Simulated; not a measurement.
**ZrNb: what changed settings do**

The reference input for the program (plane-wave DFT with PAW):

```yaml
crystal:
  lattice:
    - [1.720188, -2.439556, 0.0]
    - [1.720188, 2.439556, 0.0]
    - [0.0, 0.0, 4.869488]
  atoms:
    - { symbol: Zr, position: [0.5, 0.5, 0.5] }
    - { symbol: Nb, position: [0.0, 0.0, 0.0] }
basis:
  ecutwfc: 420
kpoints:
  mp_grid: { grid: [6, 6, 4] }
hamiltonian:
  xc: pbe
scf:
  occupations: { method: gaussian, width: 0.1 }
output:
  forces: true
  stress: true
  eigenvalues: true
```

Command:

```bash
dft run input.yaml --threads 1 --pin off --max-ram 1331MiB --backend cpu --events-out ev --progress --plain --runs-dir out
```

The run converges in 7 SCF iterations on 39 irreducible k-points: pressure -1.71 GPa, no gap.

The inputs are trials, many of them unsound on purpose. Their numbers show the effect of the settings and aren't properties of the material. Each trial's input is given as a difference from the reference's; energies are extrapolated to zero smearing where there is one, and pressure is positive in compression. Charged cells sit in a uniform background, and their pressures hang on that convention.

Trial 1:

```diff
 basis:
-  ecutwfc: 420
+  ecutwfc: "23 Ry"
 scf:
-  occupations: { method: gaussian, width: 0.1 }
+  occupations: { method: cold, width: 0.19 }
```

The run converges in 7 SCF iterations on 39 irreducible k-points: energy 11.1 meV per atom above the reference, pressure -1.66 GPa, no gap. It warns that the cutoff lies under the recommended one, 420 eV for these potentials.

Trial 2 (origin moved):

```diff
 crystal:
   atoms:
-    - { symbol: Zr, position: [0.5, 0.5, 0.5] }
-    - { symbol: Nb, position: [0.0, 0.0, 0.0] }
+    - { symbol: Zr, position: [1.083, 1.379, 1.462] }
+    - { symbol: Nb, position: [0.583, 0.879, 0.962] }
 kpoints:
-  mp_grid: { grid: [6, 6, 4] }
+  mp_grid: { kspacing: 0.45 }
 scf:
-  occupations: { method: gaussian, width: 0.1 }
+  occupations: { method: cold, width: 0.077 }
+  algorithm: direct_min
+  max_iter: 80
+  convergence: { dr2_threshold: "1e-4 eV" }
```

The run converges in 6 SCF iterations on 18 irreducible k-points: energy 41.5 meV per atom below the reference, pressure -0.87 GPa, no gap. It warns that the SCF threshold is loose for the forces; that not every printed level is settled; that the SCF threshold is loose for the stress.

Trial 3:

```diff
 basis:
-  ecutwfc: 420
+  ecutwfc: 500
 kpoints:
-  mp_grid: { grid: [6, 6, 4] }
+  mp_grid: { grid: [2, 1, 2] }
+  band_path: { path: [[0, 0, 0], [0.5, 0, 0], [0.5, 0.5, 0.5]], npoints: 4 }
 hamiltonian:
-  xc: pbe
+  xc: r2scan
```

The run converges in 12 SCF iterations on 4 irreducible k-points: pressure 9.98 GPa, no gap. It warns that the mesh lowers the symmetry.

Trial 4:

```diff
 basis:
+  ecutrho_ratio: 6
 kpoints:
-  mp_grid: { grid: [6, 6, 4] }
+  mp_grid: { grid: [1, 5, 1], shift: [0, 0, 0.5] }
 scf:
-  occupations: { method: gaussian, width: 0.1 }
+  occupations: { method: fermi_dirac, width: "3000 K" }
+  n_extra_bands: 12
+  convergence: { dr2_threshold: "1e-11 eV" }
```

The run converges in 11 SCF iterations on 3 irreducible k-points: energy 283 meV per atom below the reference (the smearing is far too wide for the extrapolation to zero width), pressure 14.78 GPa, no gap. It warns that the mesh lowers the symmetry.

Trial 5:

```diff
+total_charge: 0.5
 basis:
-  ecutwfc: 420
+  ecutwfc: "8 Ha"
 kpoints:
-  mp_grid: { grid: [6, 6, 4] }
+  mp_grid: { grid: [4, 4, 4] }
 scf:
+  mixing: { preconditioner: resta }
+  initial_density: { chi_scale: 0, normalization: atom }
+  max_iter: 75
```

The run converges in 11 SCF iterations on 21 irreducible k-points: pressure 10.69 GPa (with the neutralising background of the charged cell) (unreliable at so low a cutoff), no gap. It warns that the cutoff lies under the recommended one, 420 eV for these potentials.

Trial 6:

```diff
 kpoints:
-  mp_grid: { grid: [6, 6, 4] }
+  mp_grid: { grid: [4, 4, 2] }
 scf:
-  occupations: { method: gaussian, width: 0.1 }
+  occupations: { method: tetrahedron }
 output:
+  populations: true
```

The run converges in 7 SCF iterations on 14 irreducible k-points: energy 114 meV per atom below the reference, pressure -1.98 GPa, no gap. It warns that the printed bands weren't solved further after the SCF; that forces and stress under tetrahedra may miss the energy's slope.

Wall times with 2 atoms in the input: PBE single point (6 runs), 2.1 to 5.5 s each; r2SCAN single point, 6.3 s. They ran on one thread (processor not recorded). This isn't a like-for-like benchmark. The program was a development build.
